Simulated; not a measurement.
# MgCd under changes of volume

One of the cells (21.308 Å³/atom); the others are scaled copies at fixed shape and fractional positions:

```xyz
4
Lattice="5.0051 0.0000 0.0000 0.0000 3.2271 0.0000 0.0000 0.0000 5.2770" Properties=species:S:1:pos:R:3 pbc="T T T"
Cd    3.7538    0.0000    4.3430
Cd    1.2513    0.0000    0.9340
Mg    3.7538    1.6136    1.6781
Mg    1.2513    1.6136    3.5989
```

* Program: an electronic-structure code
* Functional: PBE
* Potentials or basis: built-in PAW
* Cutoff: 420 eV (not typed: the program's choice for these potentials)
* k mesh: 6 × 8 × 5
* Occupations: fermi-dirac, width 0.05 eV
* Spin: no spin polarisation

```csv
volume (Å³/atom),energy over the lowest point (meV/atom),pressure (GPa),largest force (eV/Å)
20.030,19.00,4.1,0.087
20.456,9.91,2.8,0.078
20.882,3.93,1.7,0.071
21.308,0.73,0.7,0.065
21.735,0.00,-0.1,0.059
22.161,1.47,-0.9,0.055
22.587,?,?,?
```

What does the run at 22.587 Å³/atom give?

Energy over the lowest point 4.88 meV/atom; pressure -1.6 GPa; largest force 0.051 eV/Å.

Worked out: A Birch-Murnaghan fit of order 3 (a polynomial in V^(-2/3)) to the other rows has its minimum at 21.66 Å³/atom with B0 = V·E''(V) = 43 GPa and B' = 4.9 at fixed shape and positions, which overstates the stiffness. It gives 4.90 meV/atom at 22.587 Å³/atom, against the run's 4.88, and -dE/dV = -1.6 GPa, against -1.6.

Energies are extrapolated to zero smearing.

Cost: 7 timed runs behind this (PBE single point; inputs of 4 atoms) needed 3.7 to 5.2 s of wall time each (median 3.8 s), on 2 threads of Arm Neoverse V1. Launch command: `dft run input.yaml --threads 2 --pin off --max-ram 5120MiB --backend cpu --events-out ev --progress --plain --runs-dir out`. The hosts were shared, and the program was a development build.
